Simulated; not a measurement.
Level of theory: DFT PBE, scalar-relativistic, plane waves, PAW. Settings: cutoff 420 eV, Γ-centred meshes spaced at most about 0.3 Å⁻¹ (2π included), Gaussian smearing. No spin polarisation.

All energies are static (0 K, no zero-point motion).

Compare these two cells of Li3AlH6, each relaxed at this level.

1.

```xyz
10
Lattice="0.0000 3.5201 3.5201 3.5201 0.0000 3.5201 3.5201 3.5201 0.0000" Properties=species:S:1:pos:R:3 pbc="T T T"
Li    5.2801    5.2801    5.2801
Li    1.7600    1.7600    1.7600
Li    3.5201    3.5201    3.5201
Al    0.0000    0.0000    0.0000
H     1.7200    3.5201    3.5201
H     3.5201    3.5201    1.7200
H     5.3202    3.5201    3.5201
H     3.5201    1.7200    3.5201
H     3.5201    5.3202    3.5201
H     3.5201    3.5201    5.3202
```

2.

```xyz
20
Lattice="4.0080 2.3140 3.1524 -4.0080 2.3140 3.1524 0.0000 -4.6280 3.1524" Properties=species:S:1:pos:R:3 pbc="T T T"
Li    0.7266    2.7650    4.3404
Li   -2.7579   -0.7532    4.3404
Li   -0.7266   -2.7650    5.1169
Li    2.7579    0.7532    5.1169
Li    2.0312   -2.0118    4.3404
Li   -2.0312    2.0118    5.1169
Al    0.0000    0.0000    4.7286
Al    0.0000    0.0000    0.0000
H    -3.4535    1.0419    4.2124
H     3.4535   -1.0419    5.2448
H    -0.8940   -1.1725    3.7875
H     1.4624   -0.1880    3.7875
H    -0.5684    1.3604    3.7875
H     0.8940    1.1725    5.6698
H    -1.4624    0.1880    5.6698
H     0.5684   -1.3604    5.6698
H    -0.8245    3.5118    5.2448
H     2.6291    2.4699    4.2124
H     0.8245   -3.5118    4.2124
H    -2.6291   -2.4699    5.2448
```

**Question.** Which form is favoured at zero pressure, and by what margin per atom?

**Answer.** Cell 2 is lower, by 91 meV/atom. Cell 1 has space group Fm-3m (No. 225), 8.7 Å³/atom and a gap of 2.63 eV on its mesh; cell 2 has space group R-3 (No. 148), 8.8 Å³/atom and a gap of 3.59 eV. Counting H atoms around Al and Li (those within 1.25 times the shortest such distance or 1.15 times the sum of covalent radii; the shortest distance is added where it is long for a bond; a slash parts the counts of unlike sites), cell 1 has Li 6/12 from 2.5 Å, Al 6 and cell 2 has Li 6, Al 6. In cell 1, around Li on a site of symmetry -43m lie 12 H at 2.49 Å; around Al lie 6 H at 1.72 Å; H has 1 Al at 1.72 Å, 1 Li at 1.80 Å, 8 H at 2.43–2.55 Å and 4 Li at 2.49 Å; 1 more site not described. In cell 2, Li has 6 H at 1.90–2.08 Å; around Al on its first site lie 6 H at 1.75 Å; H on its first site is surrounded by 1 Al at 1.75 Å and 3 Li at 1.93–2.04 Å; 2 more sites not described. Origin: cell 1, invented; cell 2, reached from a Materials Project cell. Shaken at random and relaxed again, cell 1 falls into a cell with space group R3 (No. 146), 87 meV/atom lower, so it is a saddle point or a shallow minimum.

Kohn–Sham gaps at this level usually fall short of measured ones. With hydrogen, zero-point motion can shift such differences by 10 meV/atom or more. Cells without such a test can be saddle points.
